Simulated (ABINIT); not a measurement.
# TiSe2 (P-3m1) in ABINIT: further runs

The runs below take TiSe2 through single point, with PBE.

The COD entry that gives the cell may itself be a prediction, so a difference from it is no test against experiment.

All numbers are computed with ABINIT 10.8.3 (patched build); they aren't measurements. Logs are shortened: lines on timing, memory, paths and dates and some standing lists are left out, and cuts for length are marked. The log counts tension as positive stress, the text compression.

## 1. The structure

Symmetry: P-3m1, No. 164, trigonal system. Conventional cell: a = 3.536 Å, b = 3.536 Å, c = 6.004 Å, α = 90.00°, β = 90.00°, γ = 120.00°. Se (site symmetry 3m) has 3 Ti at 2.55 Å as nearest neighbours. Ti (site symmetry -3m) is surrounded by 6 Se at 2.55 Å.

## 2. Single point, PBE

run.abi reads:

```
# Pseudopotentials
pp_dirpath "./"
pseudos "34_Se_16_1.9_2.1_pbe_n_v1.0.psp8, 22_Ti_12_2.0_2.8_pbe_n_v1.0.psp8"

# Structure
acell 6.6820715767 6.6820715767 11.3459156523
rprim
     1.0000000000     0.0000000000     0.0000000000
    -0.5000000000     0.8660254038     0.0000000000
     0.0000000000     0.0000000000     1.0000000000
ntypat 2
znucl 34 22
natom 3
typat 1 1 2
xred
     0.6666666667     0.3333333333     0.7448000000
     0.3333333333     0.6666666667     0.2552000000
     0.0000000000     0.0000000000     0.0000000000

# Plane-wave basis
ecut 925.187132 eV

# k points
kptopt 1
ngkpt 9 9 5
nshiftk 1
shiftk 0.0 0.0 0.0

# Exchange and correlation
ixc 11

# Bands and occupations
nband 27
occopt 3
tsmear 0.00183747

# SCF cycle
nstep 100
tolvrs 1.0e-10

# Output
iomode 3
prtwf 0
prtden 0
prteig 0
prtebands 0
enunit 1
```

Potentials or basis: SPMS NC PBE v1.0.

The run is started by

```bash
abinit run.abi > log 2>&1
```

run.abo:

```text
.Version 10.8.3 of ABINIT
 Symmetries : space group P-3 m 1 (#164); Bravais hP (primitive hexag.)
================================================================================
 Values of the parameters that define the memory need of the present run
     intxc =       0    ionmov =       0      iscf =       7    lmnmax =       6
     lnmax =       6     mgfft =      60  mpssoang =       3    mqgrid =    3001
     natom =       3  nloc_mem =       1    nspden =       1   nspinor =       1
    nsppol =       1      nsym =      12    n1xccc =    2501    ntypat =       2
    occopt =       3   xclevel =       2
       mpw =        4188          nfft =       77760          nkpt =          50
================================================================================
================================================================================

--------------------------------------------------------------------------------
------------- Echo of variables that govern the present computation ------------
--------------------------------------------------------------------------------
 -outvars: echo values of preprocessed input variables --------
            acell      6.6820715767E+00  6.6820715767E+00  1.1345915652E+01 Bohr
              amu      7.89600000E+01  4.78800000E+01
             ecut      3.40000000E+01 Hartree
           enunit           1
              ixc          11
         kptrlatt        9    0    0      0    9    0      0    0    5
          kptrlen      5.67295783E+01
            natom           3
            nband          27
            ngfft          36      36      60
             nkpt          50
            nstep         100
             nsym          12
           ntypat           2
           occopt           3
           prtden           0
        prtebands           0
           prteig           0
            prtwf           0
            rprim      1.0000000000E+00  0.0000000000E+00  0.0000000000E+00
                      -5.0000000000E-01  8.6602540380E-01  0.0000000000E+00
                       0.0000000000E+00  0.0000000000E+00  1.0000000000E+00
          spgroup         164
           tolvrs      1.00000000E-10
           tsmear      1.83747000E-03 Hartree
            typat      1  1  2
           xangst      1.7679999988E+00  1.0207552753E+00  4.4717791970E+00
                      -6.4524097800E-17  2.0415105505E+00  1.5322207990E+00
                       0.0000000000E+00  0.0000000000E+00  0.0000000000E+00
            xcart      3.3410357884E+00  1.9289479118E+00  8.4504379778E+00
                      -1.2193287336E-16  3.8578958236E+00  2.8954776745E+00
                       0.0000000000E+00  0.0000000000E+00  0.0000000000E+00
             xred      6.6666666667E-01  3.3333333333E-01  7.4480000000E-01
                       3.3333333333E-01  6.6666666667E-01  2.5520000000E-01
                       0.0000000000E+00  0.0000000000E+00  0.0000000000E+00
            znucl       34.00000   22.00000

================================================================================

 chkinp: Checking input parameters for consistency.

================================================================================
== DATASET  1 ==================================================================

--- !DatasetInfo
iteration_state: {dtset: 1, }
dimensions: {natom: 3, nkpt: 50, mband: 27, nsppol: 1, nspinor: 1, nspden: 1, mpw: 4188, }
cutoff_energies: {ecut:  34.0, pawecutdg:  -1.0, }
electrons: {nelect:   4.40000000E+01, charge:   0.00000000E+00, occopt:   3.00000000E+00, tsmear:   1.83747000E-03, }
meta: {optdriver: 0, ionmov: 0, optcell: 0, iscf: 7, paral_kgb: 0, }
...

 Exchange-correlation functional for the present dataset will be:
  GGA: Perdew-Burke-Ernzerhof functional - ixc=11
  J.P.Perdew, K.Burke, M.Ernzerhof, PRL 77, 3865 (1996)

 Real(R)+Recip(G) space primitive vectors, cartesian coordinates (Bohr,Bohr^-1):
 R(1)=  6.6820716  0.0000000  0.0000000  G(1)=  0.1496542  0.0864029  0.0000000
 R(2)= -3.3410358  5.7868437  0.0000000  G(2)=  0.0000000  0.1728058  0.0000000
 R(3)=  0.0000000  0.0000000 11.3459157  G(3)=  0.0000000  0.0000000  0.0881374
 Unit cell volume ucvol=  4.3872505E+02 bohr^3
 Angles (23,13,12)=  9.00000000E+01  9.00000000E+01  1.20000000E+02 degrees

 getcut: wavevector=  0.0000  0.0000  0.0000  ngfft=  36  36  60
         ecut(hartree)=     34.000   => boxcut(ratio)=   2.01468

--- Pseudopotential description ------------------------------------------------
- pspini: atom type   1  psp file is ./34_Se_16_1.9_2.1_pbe_n_v1.0.psp8
    8   11    2    4       600   0.00000      pspcod,pspxc,lmax,lloc,mmax,r2well
    5.99000000000000    5.00000000000000    0.00000000000000   rchrg,fchrg,qchrg
     nproj     2     2     2
     extension_switch     1

- pspini: atom type   2  psp file is ./22_Ti_12_2.0_2.8_pbe_n_v1.0.psp8
    8   11    2    4       600   0.00000      pspcod,pspxc,lmax,lloc,mmax,r2well
    5.99000000000000    2.50000000000000    0.00000000000000   rchrg,fchrg,qchrg
     nproj     2     2     2
     extension_switch     1

   4.38850984E+03                                ecore*ucvol(ha*bohr**3)
--------------------------------------------------------------------------------

================================================================================

--- !BeginCycle
iteration_state: {dtset: 1, }
solver: {iscf: 7, nstep: 100, nline: 4, wfoptalg: 0, }
tolerances: {tolvrs: 1.00E-10, }
...

     iter   Etot(hartree)      deltaE(h)  residm     vres2
 ETOT  1  -288.10308166882    -2.881E+02 1.529E-01 5.421E+02
 ETOT  2  -282.90978827180     5.193E+00 2.444E-01 3.822E+04
 ETOT  3  -288.39608021960    -5.486E+00 1.523E-02 1.125E+02
 ETOT  4  -288.40695360351    -1.087E-02 1.593E-03 6.437E+01
 ETOT  5  -288.41213653639    -5.183E-03 1.345E-04 6.656E+00
 ETOT  6  -288.41271375845    -5.772E-04 9.304E-05 3.246E+00
 ETOT  7  -288.41308448999    -3.707E-04 1.494E-05 3.022E-01
 ETOT  8  -288.41312151461    -3.702E-05 1.668E-05 2.382E-03
 ETOT  9  -288.41312188152    -3.669E-07 2.277E-06 5.505E-05
 ETOT 10  -288.41312188618    -4.660E-09 2.846E-06 5.652E-07
 ETOT 11  -288.41312188626    -7.469E-11 3.939E-07 1.068E-08
 ETOT 12  -288.41312188625     3.354E-12 5.055E-07 1.440E-10
 ETOT 13  -288.41312188625     2.842E-13 7.015E-08 3.159E-11

 At SCF step   13       vres2   =  3.16E-11 < tolvrs=  1.00E-10 =>converged.

 Cartesian components of stress tensor (hartree/bohr^3)
  sigma(1 1)= -3.73860785E-05  sigma(3 2)=  0.00000000E+00
  sigma(2 2)= -3.73860793E-05  sigma(3 1)=  0.00000000E+00
  sigma(3 3)= -7.45448622E-05  sigma(2 1)=  0.00000000E+00

--- !ResultsGS
iteration_state: {dtset: 1, }
comment   : Summary of ground state results
lattice_vectors:
- [  6.6820716,   0.0000000,   0.0000000, ]
- [ -3.3410358,   5.7868437,   0.0000000, ]
- [  0.0000000,   0.0000000,  11.3459157, ]
lattice_lengths: [   6.68207,    6.68207,   11.34592, ]
lattice_angles: [ 90.000,  90.000, 120.000, ] # degrees, (23, 13, 12)
lattice_volume:   4.3872505E+02
convergence: {deltae:  2.842E-13, res2:  3.159E-11, residm:  7.015E-08, diffor: null, }
etotal    :  -2.88413122E+02
entropy   :   0.00000000E+00
fermie    :   1.59877793E-01
cartesian_stress_tensor: # hartree/bohr^3
- [ -3.73860785E-05,   0.00000000E+00,   0.00000000E+00, ]
- [  0.00000000E+00,  -3.73860793E-05,   0.00000000E+00, ]
- [  0.00000000E+00,   0.00000000E+00,  -7.45448622E-05, ]
pressure_GPa:   1.4644E+00
xred      :
- [  6.6667E-01,   3.3333E-01,   7.4480E-01, Se]
- [  3.3333E-01,   6.6667E-01,   2.5520E-01, Se]
- [  0.0000E+00,   0.0000E+00,   0.0000E+00, Ti]
cartesian_forces: # hartree/bohr
- [  5.37287515E-29,  -6.51426492E-28,  -1.48966949E-03, ]
- [  3.76101260E-28,   6.51426492E-28,   1.48966949E-03, ]
- [ -4.29830012E-28,   2.98943672E-44,  -0.00000000E+00, ]
force_length_stats: {min:   4.29830012E-28, max:   1.48966949E-03, mean:   9.93112992E-04, }
...

 Integrated electronic density in atomic spheres:
 ------------------------------------------------
 Atom  Sphere_radius  Integrated_density
    1        2.00000         13.24550662
    2        2.00000         13.24550662
    3        2.00000          9.44457419
================================================================================

 ----iterations are completed or convergence reached----

 Mean square residual over all n,k,spin=   60.164E-12; max=  70.150E-09
 reduced coordinates (array xred) for    3 atoms
       0.666666666667      0.333333333333      0.744800000000
       0.333333333333      0.666666666667      0.255200000000
       0.000000000000      0.000000000000      0.000000000000
 rms dE/dt=  7.9675E-03; max dE/dt=  1.6902E-02; dE/dt below (all hartree)
    1      -0.000000000000      0.000000000000      0.016901664353
    2      -0.000000000000     -0.000000000000     -0.016901664353
    3       0.000000000000      0.000000000000      0.000000000000

 cartesian coordinates (angstrom) at end:
    1      1.76799999880673     1.02075527525666     4.47177919698477
    2     -0.00000000000000     2.04151055051333     1.53222079896685
    3      0.00000000000000     0.00000000000000     0.00000000000000

 cartesian forces (hartree/bohr) at end:
    1      0.00000000000000    -0.00000000000000    -0.00148966948729
    2      0.00000000000000     0.00000000000000     0.00148966948729
    3     -0.00000000000000     0.00000000000000    -0.00000000000000
 frms,max,avg= 7.0223693E-04 1.4896695E-03   0.000E+00  0.000E+00  0.000E+00 h/b

 cartesian forces (eV/Angstrom) at end:
    1      0.00000000000000    -0.00000000000000    -0.07660188494494
    2      0.00000000000000     0.00000000000000     0.07660188494494
    3     -0.00000000000000     0.00000000000000    -0.00000000000000
 frms,max,avg= 3.6110475E-02 7.6601885E-02   0.000E+00  0.000E+00  0.000E+00 e/A
 length scales=  6.682071576700  6.682071576700 11.345915652300 bohr
              =  3.535999997613  3.535999997613  6.003999995952 angstroms
 Fermi (or HOMO) energy (eV) =   4.35050   Average Vxc (eV)= -10.63844
 Eigenvalues (   eV  ) for nkpt=  50  k points:
 kpt#   1, nband= 27, wtk=  0.00247, kpt=  0.0000  0.0000  0.0000 (reduced coord)
 -53.28793  -43.06250  -43.06250  -43.06232  -43.06232  -43.04670  -43.04670  -43.04608
 -43.04608  -43.03639  -43.03593  -29.50356  -29.49429  -29.49429   -9.62190   -8.19131
  -0.99975    2.03221    2.03221    4.53217    4.80953    4.80953    4.81509    4.81509
   4.99997    7.66849    7.66849
 prteigrs : prtvol=0 or 1, do not print more k-points.

--- !EnergyTerms
iteration_state     : {dtset: 1, }
comment             : Components of total free energy in Hartree
kinetic             :  1.52268735070942E+02
hartree             :  7.67605377622698E+01
xc                  : -5.13478611233191E+01
Ewald energy        : -1.69144150714572E+02
psp_core            :  1.00028705265713E+01
local_psp           : -2.01619260130025E+02
non_local_psp       : -1.05333758737424E+02
internal            : -2.88412887345558E+02
'-kT*entropy'       : -2.34540696253120E-04
total_energy        : -2.88413121886254E+02
total_energy_eV     : -7.84812085805606E+03
band_energy         : -4.25775290175814E+01
...

 Cartesian components of stress tensor (hartree/bohr^3)
  sigma(1 1)= -3.73860785E-05  sigma(3 2)=  0.00000000E+00
  sigma(2 2)= -3.73860793E-05  sigma(3 1)=  0.00000000E+00
  sigma(3 3)= -7.45448622E-05  sigma(2 1)=  0.00000000E+00

-Cartesian components of stress tensor (GPa)         [Pressure=  1.4644E+00 GPa]
- sigma(1 1)= -1.09993641E+00  sigma(3 2)=  0.00000000E+00
- sigma(2 2)= -1.09993643E+00  sigma(3 1)=  0.00000000E+00
- sigma(3 3)= -2.19318557E+00  sigma(2 1)=  0.00000000E+00

== END DATASET(S) ==============================================================
================================================================================

 -outvars: echo values of variables after computation  --------
            acell      6.6820715767E+00  6.6820715767E+00  1.1345915652E+01 Bohr
           etotal     -2.8841312189E+02
            fcart      5.3728751476E-29 -6.5142649167E-28 -1.4896694873E-03
                       3.7610126033E-28  6.5142649167E-28  1.4896694873E-03
                      -4.2983001181E-28  2.9894367239E-44 -0.0000000000E+00
            rprim      1.0000000000E+00  0.0000000000E+00  0.0000000000E+00
                      -5.0000000000E-01  8.6602540380E-01  0.0000000000E+00
                       0.0000000000E+00  0.0000000000E+00  1.0000000000E+00
           strten     -3.7386078524E-05 -3.7386079342E-05 -7.4544862204E-05
                       0.0000000000E+00  0.0000000000E+00  0.0000000000E+00
           xangst      1.7679999988E+00  1.0207552753E+00  4.4717791970E+00
                      -6.4524097800E-17  2.0415105505E+00  1.5322207990E+00
                       0.0000000000E+00  0.0000000000E+00  0.0000000000E+00
             xred      6.6666666667E-01  3.3333333333E-01  7.4480000000E-01
                       3.3333333333E-01  6.6666666667E-01  2.5520000000E-01
                       0.0000000000E+00  0.0000000000E+00  0.0000000000E+00
 Calculation completed.
```

Wall time 4.2 min (1 thread of Arm Neoverse V1, shared host); peak memory 0.15 GiB.

What came out:

* Free energy: -7848.1209 eV
* Pressure: 1.5 GPa
* Largest force: 0.077 eV/Å
* Band gap on the k mesh: none (metal or under the smearing width)
* Valence electrons inside the program's atomic spheres: Se 13.25; Ti 9.44

Forces on the atoms (eV/Å):
```
Se   0.000  0.000 -0.077
Se   0.000  0.000  0.077
Ti   0.000  0.000  0.000
```

Stress tensor (GPa, compression positive):
```
1.10 0.00 0.00
0.00 1.10 0.00
0.00 0.00 2.19
```

Levels at points of the mesh, in eV from the Fermi level:
```csv
k point,band 19,band 20,band 21,band 22,band 23,band 24,band 25,band 26
"(0.00, 0.00, 0.00)",-2.32,0.18,0.46,0.46,0.46,0.46,0.65,3.32
```

Caveat: this functional lacks dispersion, which binds the layers, so the pressure and a relaxed spacing across them are unreliable.

## 3. Single point, PBE

run.abi, as its differences from that of step 2:

```diff
@@ -2,3 +2,3 @@
 pp_dirpath "./"
-pseudos "34_Se_16_1.9_2.1_pbe_n_v1.0.psp8, 22_Ti_12_2.0_2.8_pbe_n_v1.0.psp8"
+pseudos "Se.GGA_PBE-JTH.xml, Ti.GGA_PBE-JTH.xml"
 
@@ -20,3 +20,5 @@
 # Plane-wave basis
-ecut 925.187132 eV
+ecut 408.170794 eV
+pawecutdg 30.0
+pawxcdev 0
 
@@ -32,3 +34,3 @@
 # Bands and occupations
-nband 27
+nband 16
 occopt 3
@@ -38,3 +40,3 @@
 nstep 100
-tolvrs 1.0e-10
+tolvrs 1.0e-9
```

Potentials or basis: JTH PAW PBE v2.0.

The run is started by

```bash
abinit run.abi > log 2>&1
```

Wall time 38 s (1 thread of Arm Neoverse V1, shared host); peak memory 0.12 GiB.

Results (log left out):

| Item | Value |
| --- | --- |
| Free energy | -2120.5833 eV |
| Pressure | 1.5 GPa |
| Largest force | 0.084 eV/Å |
| Band gap on the k mesh | none (metal or under the smearing width) |
| Valence electrons inside the program's atomic spheres | Se 3.98; Ti 10.11 |

Forces in eV/Å, atoms in the order of the input:
```
Se   0.000  0.000 -0.084
Se   0.000  0.000  0.084
Ti   0.000  0.000  0.000
```

Stress tensor (GPa, compression positive):
```
1.10 0.00 0.00
0.00 1.10 0.00
0.00 0.00 2.30
```

Levels at points of the mesh, in eV from the Fermi level:
```tsv
k point	band 9	band 10	band 11	band 12	band 13	band 14	band 15	band 16
(0.00, 0.00, 0.00)	-2.32	0.18	0.46	0.46	0.47	0.47	0.65	3.31
```

Caveat: this functional lacks dispersion, which binds the layers, so the pressure and a relaxed spacing across them are unreliable.
